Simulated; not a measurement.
Runs of the program on CuO. The typed cell holds 2 atoms: a = 2.993 Å, b = 2.993 Å, c = 2.993 Å, α = 60.00°, β = 60.00°, γ = 60.00°. The cell comes from a database or a generator and needn't be the stable form of this composition.

```csv
task,level,U,cell,k mesh,cutoff (eV),hubbard projectors,double counting,atoms under strain,points for each segment of the path,gap on the mesh (eV),pressure (GPa),relaxed volume (Å³/atom),largest force (eV/Å)
relaxation of cell and atoms,PBEsol+U,Cu d U = 5.3 eV,relaxed,11 × 11 × 11,420,ortho-atomic (the default),fll (the default),-,-,none,0.0,9.23,-
elastic constants,PBEsol,-,as given,9 × 9 × 9,420,-,-,relaxed,-,none,-7.8,-,-
relaxation of cell and atoms,r2SCAN,-,relaxed,11 × 11 × 11,500,-,-,-,-,none,0.0,9.18,-
band structure,LDA+U,Cu d U = 4.5 eV,as given,11 × 11 × 11,420,ortho-atomic (the default),fll (the default),-,14,none,(a),-,0.89
relaxation of cell and atoms,LDA,-,relaxed,11 × 11 × 11,420,-,-,-,-,none,0.0,8.77,-
band structure,PBEsol,-,as given,11 × 11 × 11,420,-,-,-,14,none,9.1,-,0.78
elastic constants,r2SCAN,-,as given,9 × 9 × 9,500,-,-,relaxed,-,none,-6.4,-,-
band structure,BLYP,-,as given,11 × 11 × 11,420,-,-,-,14,none,(b),-,1.00
```

Alike in all rows: potentials or basis built-in PAW; no spin polarisation; smearing fermi-dirac 0.05 eV.

Fill in the values left out.

(a) 3.8; (b) 26.0.

Caveats: an odd number of electrons without spin polarisation forces a metal; a magnetic or distorted state may lie lower; the run has no spin polarisation; the PAW data sets come from PBE, with cores solved anew for the run's functional, which leaves a small shift of forces and pressure; semilocal functionals often make such compounds metallic where correlation or magnetic order opens a gap, which also shifts bond lengths (some runs); the plane-wave basis is chosen anew once the cell has moved, so the energies of steps on either side of that aren't comparable (some runs); U without spin polarisation on a metal has little footing (some runs).

A gap of «none» marks a metal or a gap under the smearing width.

Runs at the PBE level aren't shown here.

Timing: 8 timed runs behind this (inputs of 2 atoms) needed 19 s to 6.5 min of wall time each (median 2.9 min), on 2 threads of Arm Neoverse V1. Among them: BLYP band structure, 19 s; PBEsol band structure, 19 s; LDA cell relaxation, 2.8 min; PBEsol+U cell relaxation, 2.9 min; r2SCAN cell relaxation, 4.3 min; r2SCAN elastic-constant run, 6.5 min. Launch command: `dft run input.yaml --threads 2 --pin off --max-ram 5632MiB --backend cpu --events-out ev --progress --plain --runs-dir out`. This isn't a like-for-like benchmark. The hosts were shared, so the times are rough. The program was a development build.
